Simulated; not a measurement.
## Calculated with an electronic-structure code: La₂MgGeO₆, relaxation

The command:

```bash
dft run input.yaml --threads 2 --pin off --max-ram 3584MiB --backend cpu --events-out ev --progress --plain --runs-dir out
```

input.yaml:

```yaml
crystal:
  lattice:
    - [2.770479, 1.599535, 4.466107]
    - [-2.770479, 1.599535, 4.466107]
    - [0.0, -3.19907, 4.466107]
  atoms:
    - { symbol: La, position: [0.752, 0.752, 0.752] }
    - { symbol: Ge, position: [0.503, 0.503, 0.503] }
    - { symbol: Mg, position: [0.0, 0.0, 0.0] }
    - { symbol: O, position: [0.69, 0.255, 0.789] }
    - { symbol: O, position: [0.789, 0.69, 0.255] }
    - { symbol: O, position: [0.255, 0.789, 0.69] }
    - { symbol: O, position: [0.208, 0.324, 0.735] }
    - { symbol: O, position: [0.735, 0.208, 0.324] }
    - { symbol: O, position: [0.324, 0.735, 0.208] }
    - { symbol: La, position: [0.248, 0.248, 0.248] }
  symmetry: { tolerance: 0.0003 }
kpoints:
  mp_grid: { grid: [4, 4, 4], shift: [0, 0, 0] }
magnetization:
  spin_polarized: false
scf:
  occupations: { method: fermi_dirac }
  lower_state_search: "off"
hamiltonian:
  pseudopotentials: { kind: paw }
  xc: pbe
basis:
  ecutwfc: 420
  fft_grid_basis: typed
relax:
  max_steps: 80
  f_tol: 0.03
output:
  forces: true
  stress: true
  eigenvalues: true
  bader: false
  populations: true
  elf: true
  write_potential: true
  volumetric_format: npy
  dos:
    e_range: [-12, 8]
    de: 0.05
    projected: { site_lists: { Ge: [Ge], La: [La], Mg: [Mg], O: [O] } }
  write_density: true
checkpoint:
  read: saved_state
```

Origin of the cell: a database entry, scaled a little.

The smearing width isn't typed, so it takes its default of 0.1 eV.

The saved state is a converged single point of the same cell.

Steps:

```csv
step,ΔF (meV/atom),max force component (eV/Å),SCF iterations,step was
1,0.0,1.087,5,accepted
2,-18.1,0.427,6,accepted
3,-21.8,0.159,6,accepted
4,-22.2,0.065,5,accepted
5,-22.3,0.003,5,accepted
```

The starting structure.

Space group R3 (No. 146); the run's cell has a = 5.494 Å, b = 5.494 Å, c = 5.494 Å, α = 60.57°, β = 60.57°, γ = 60.57°. Shortest distances: Ge–O 1.87 Å, Mg–O 2.05 Å, La–O 2.45 Å, O–O 2.57 Å, La–Mg 3.32 Å, Ge–La 3.34 Å.

The relaxed structure.

Space group R-3 (No. 148); the run's cell has a = 5.494 Å, b = 5.494 Å, c = 5.494 Å, α = 60.57°, β = 60.57°, γ = 60.57°. Shortest distances: Ge–O 1.91 Å, Mg–O 2.05 Å, La–O 2.42 Å, O–O 2.69 Å, Ge–La 3.34 Å, La–Mg 3.36 Å.

```yaml
crystal:
  lattice:
    - [2.77048, 1.59954, 4.46611]
    - [-2.77048, 1.59954, 4.46611]
    - [0.00000, -3.19907, 4.46611]
  atoms:
    - { symbol: La, position: [0.74973, 0.74973, 0.74973] }
    - { symbol: Ge, position: [0.50040, 0.50040, 0.50040] }
    - { symbol: Mg, position: [0.00039, 0.00039, 0.00039] }
    - { symbol: O, position: [0.67814, 0.26236, 0.80457] }
    - { symbol: O, position: [0.80457, 0.67814, 0.26236] }
    - { symbol: O, position: [0.26236, 0.80457, 0.67814] }
    - { symbol: O, position: [0.19623, 0.32267, 0.73845] }
    - { symbol: O, position: [0.73845, 0.19623, 0.32267] }
    - { symbol: O, position: [0.32267, 0.73845, 0.19623] }
    - { symbol: La, position: [0.25105, 0.25105, 0.25105] }
```

```
Free energy lowered by  : 22.3 meV/atom
Final pressure          : 2.63 GPa
Relaxation steps listed : 5
```

Caveats: no spin-orbit coupling, though heavy elements are present; the SCF threshold is looser than advised for a stress; the relaxation held the start's symmetry, so the end may be a saddle point.

The run took 15 s on 2 threads of Intel(R) Xeon(R) 6975P-C (Granite Rapids), with other jobs on the host, peak memory 0.52 GiB, from a saved density.
